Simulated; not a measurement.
**SrNb₆O₁₆: do the settings matter for the field gradients?**

This input was run with an electronic-structure code:

```yaml
crystal:
  lattice:
    - [3.91688, 0.0, 0.0]
    - [0.0, 5.271002, 7.515321]
    - [0.0, -5.271002, 7.515321]
  atoms:
    - { symbol: Sr, position: [0.5, 0.601538, 0.601538] }
    - { symbol: Nb, position: [0.0, 0.997946, 0.372462] }
    - { symbol: Nb, position: [0.0, 0.620155, 0.258126] }
    - { symbol: Nb, position: [0.0, 0.258126, 0.620155] }
    - { symbol: Nb, position: [0.0, 0.793716, 0.793716] }
    - { symbol: Nb, position: [0.0, 0.006715, 0.006715] }
    - { symbol: Nb, position: [0.0, 0.372462, 0.997946] }
    - { symbol: O, position: [0.0, 0.488397, 0.488397] }
    - { symbol: O, position: [0.0, 0.142694, 0.142694] }
    - { symbol: O, position: [0.0, 0.466096, 0.167084] }
    - { symbol: O, position: [0.0, 0.167084, 0.466096] }
    - { symbol: O, position: [0.0, 0.238153, 0.854426] }
    - { symbol: O, position: [0.0, 0.854426, 0.238153] }
    - { symbol: O, position: [0.0, 0.556771, 0.813145] }
    - { symbol: O, position: [0.5, 0.996632, 0.996632] }
    - { symbol: O, position: [0.5, 0.775235, 0.775235] }
    - { symbol: O, position: [0.5, 0.292089, 0.633104] }
    - { symbol: O, position: [0.5, 0.633104, 0.292089] }
    - { symbol: O, position: [0.5, 0.004534, 0.373081] }
    - { symbol: O, position: [0.5, 0.373081, 0.004534] }
    - { symbol: O, position: [0.0, 0.01362, 0.764281] }
    - { symbol: O, position: [0.0, 0.764281, 0.01362] }
    - { symbol: O, position: [0.0, 0.813145, 0.556771] }
kpoints:
  mp_grid: { grid: [1, 1, 1] }
scf:
  occupations: { method: fermi_dirac, width: 0.02 }
  max_iter: 60
hamiltonian:
  xc: pbe
  pseudopotentials: { kind: paw }
output:
  forces: true
  stress: true
  populations: true
  efg:
    quadrupole_moments_barn: { Sr: 0.305, Nb: -0.32, O: -0.02558 }
    contact_densities: true
```

```sh
dft run input.yaml --threads 1 --pin off --max-ram 2560MiB --backend cpu --events-out ev --progress --plain --runs-dir out
```

It converged. Of its output the block on the nuclei alone is shown, without the SCF iterations, energies, forces and stress (one atom of each set, the first 14 sets):

```
--- PAW observables at the nuclei: V_zz in 10²¹ V/m², potentials from the cell's mean, atoms counted from 1 ---
  atom   1  Sr V_zz =    -7.500028   η = 0.4828   by run symmetry: allowed   C_q = -55.3117 MHz
            electrostatic potential = -5510.175209 V   contact ρ = 401062.686041 e/Å³
  atom   2  Nb V_zz =   -35.401458   η = 0.1636   by run symmetry: allowed   C_q = +273.9211 MHz
            electrostatic potential = -6131.530526 V   contact ρ = 540918.377674 e/Å³
  atom   3  Nb V_zz =   +14.588692   η = 0.6861   by run symmetry: allowed   C_q = -112.8810 MHz
            electrostatic potential = -6131.574155 V   contact ρ = 540915.946321 e/Å³
  atom   5  Nb V_zz =   -17.840812   η = 0.7851   by run symmetry: allowed   C_q = +138.0445 MHz
            electrostatic potential = -6131.495934 V   contact ρ = 540917.476615 e/Å³
  atom   6  Nb V_zz =   -27.758351   η = 0.0879   by run symmetry: allowed   C_q = +214.7821 MHz
            electrostatic potential = -6131.195649 V   contact ρ = 540912.856145 e/Å³
  atom   8  O  V_zz =    +1.560533   η = 0.6841   by run symmetry: allowed   C_q = -0.9652 MHz
            electrostatic potential = -623.205043 V   contact ρ = 2158.222912 e/Å³
  atom   9  O  V_zz =    +1.086408   η = 0.8050   by run symmetry: allowed   C_q = -0.6720 MHz
            electrostatic potential = -622.891312 V   contact ρ = 2158.316046 e/Å³
  atom  10  O  V_zz =    +2.224843   η = 0.4060   by run symmetry: allowed   C_q = -1.3761 MHz
            electrostatic potential = -623.138715 V   contact ρ = 2158.930051 e/Å³
  atom  12  O  V_zz =    +0.956340   η = 0.1511   by run symmetry: allowed   C_q = -0.5915 MHz
            electrostatic potential = -623.008723 V   contact ρ = 2158.276417 e/Å³
  atom  14  O  V_zz =    -2.468886   η = 0.5982   by run symmetry: allowed   C_q = +1.5271 MHz
            electrostatic potential = -623.275661 V   contact ρ = 2158.517868 e/Å³
  atom  15  O  V_zz =    -1.981158   η = 0.2898   by run symmetry: allowed   C_q = +1.2254 MHz
            electrostatic potential = -626.312195 V   contact ρ = 2149.405480 e/Å³
  atom  16  O  V_zz =    -4.147051   η = 0.0829   by run symmetry: allowed   C_q = +2.5650 MHz
            electrostatic potential = -625.082627 V   contact ρ = 2151.233890 e/Å³
  atom  17  O  V_zz =    -7.804413   η = 0.0588   by run symmetry: allowed   C_q = +4.8272 MHz
            electrostatic potential = -624.694713 V   contact ρ = 2152.634963 e/Å³
  atom  19  O  V_zz =    -4.842995   η = 0.5148   by run symmetry: allowed   C_q = +2.9955 MHz
            electrostatic potential = -626.843099 V   contact ρ = 2148.312993 e/Å³
```

Problem. Can these gradients be trusted, and how do they compare with a run on standard settings?

Solution. No. Against the standard input the change is `kpoints.mp_grid.grid`: [6, 3, 3] → [1, 1, 1]; `scf.max_iter`: not typed → 60. A site carries the number of its first atom; V_zz in 10²¹ V/m².

| site | atom | V_zz standard | η standard | V_zz here | η here |
| --- | --- | --- | --- | --- | --- |
| Sr | 1 | 7.27 | 0.43 | -7.50 | 0.48 |
| Nb2 | 2 | -12.21 | 0.40 | -35.4 | 0.16 |
| Nb3 | 3 | 9.67 | 0.22 | 14.59 | 0.69 |
| Nb5 | 5 | 7.60 | 0.70 | -17.84 | 0.79 |
| Nb6 | 6 | -12.74 | 0.34 | -27.8 | 0.09 |
| O8 | 8 | -5.36 | 0.56 | 1.56 | 0.68 |
| O9 | 9 | -3.93 | 0.19 | 1.09 | 0.81 |
| O10 | 10 | 3.08 | 0.44 | 2.22 | 0.41 |
| O12 | 12 | -4.50 | 0.23 | 0.96 | 0.15 |
| O14 | 14 | -3.27 | 0.97 | -2.47 | 0.60 |
| O15 | 15 | 1.02 | 0.06 | -1.98 | 0.29 |
| O16 | 16 | 2.65 | 0.39 | -4.15 | 0.08 |
| O17 | 17 | 3.39 | 0.68 | -7.80 | 0.06 |
| O19 | 19 | -0.63 | 0.35 | -4.84 | 0.51 |
| O21 | 21 | -3.19 | 0.82 | 1.59 | 0.76 |

The largest change of V_zz along a kept axis is on Nb2, from -12.21 to -35.4. In per cent, |V_zz| changes by +51 to +190 on Nb, -28 on O (all sites that start above 0.5, bar those whose gradient vanishes or changes sign or whose main axis turns by over 40°). Where |V_zz| stays above 0.1 and the axes keep their order, η moves most on Nb3, from 0.22 to 0.69. On Nb6, O10 V_xx and V_yy change places (or their axes turn by over 50°), so the two values of η hide a larger change. On Nb5, Sr, O8, O12, O9, O17, O14, O21 and 3 more sites the largest principal value lies along another axis in the second run, so the two V_zz can't be compared directly. At these positions the changed run has forces up to 10.2 eV/Å, so its atoms aren't at their own equilibrium. Its pressure is 3 GPa, against -5 GPa in the reference run. SCF iterations: 9 and 14. The changed input holds the Γ point alone as its k-mesh, so its numbers aren't properties of the crystal.

On the reference run: At this cell the PBE pressure is -5 GPa, so with PBE the cell would shrink if it were relaxed. The entry's cell may itself be off. The largest force is 0.4 eV/Å, so the atoms aren't at the calculated equilibrium and relaxing them would move these values. Without spin–orbit coupling (the program notes it for Nb and Sr) the gradients can shift by some per cent, and by up to a factor of two, as the program warns.

Run times: of two timed runs behind this (inputs of 23 atoms), the shorter took 11 s of wall time and the longer 1.8 min, on one thread of Arm Neoverse V2. The hosts were shared, and the program was a development build.
